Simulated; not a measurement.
## Band structure of Li₃BrO

```
CELL_PARAMETERS angstrom
4.05600 0.00000 0.00000
0.00000 4.05600 0.00000
0.00000 0.00000 4.05600
ATOMIC_POSITIONS crystal
Li 0.50000 0.00000 0.00000
Li 0.00000 0.50000 0.00000
Li 0.00000 0.00000 0.50000
Br 0.50000 0.50000 0.50000
O 0.00000 0.00000 0.00000
```

Atoms are numbered in the order listed.

The cell is COD entry 7223666, as deposited and not checked against the literature; nothing was relaxed.

Theory: DFT, PBE, all-electron LAPW, scalar-relativistic.

Sampling and basis: a Γ-centred 5×5×5 k mesh, Fermi–Dirac smearing of 0.01 eV, basis error target 1 meV/atom, no spin polarisation.

Points in fractions of the reciprocal vectors of this cell: Γ (0, 0, 0), X (0, 0.5, 0), M (0.5, 0.5, 0), R (0.5, 0.5, 0.5). The path joins them by straight lines in the order Γ–X–M–Γ–R–X–R–M; legs that retrace an earlier one aren't tabulated. Energies are in eV from the top of the valence band.

**Question.** List the levels at Γ between -8 and 6 eV.

**Answer.** -2.79 (×3), -0.39 (×3), 4.08.

**Question.** List the levels at M between -8 and 6 eV.

**Answer.** -3.86 (×2), -1.88, -0.85, 0.00 (×2), 4.35, 5.75.

**Question.** List the levels at X between -8 and 6 eV.

**Answer.** -3.49, -2.12 (×2), -1.03 (×2), -0.99, 5.75, 5.81.

**Question.** What is the band gap?

**Answer.** 4.08 eV, indirect from M (0.5, 0.5, 0) to Γ.

Kohn–Sham gaps of semilocal functionals usually fall short of measured ones.

Cost: the run behind this (5 atoms in its input) needed 14 s on 2 threads (processor not recorded). The program was a development build.
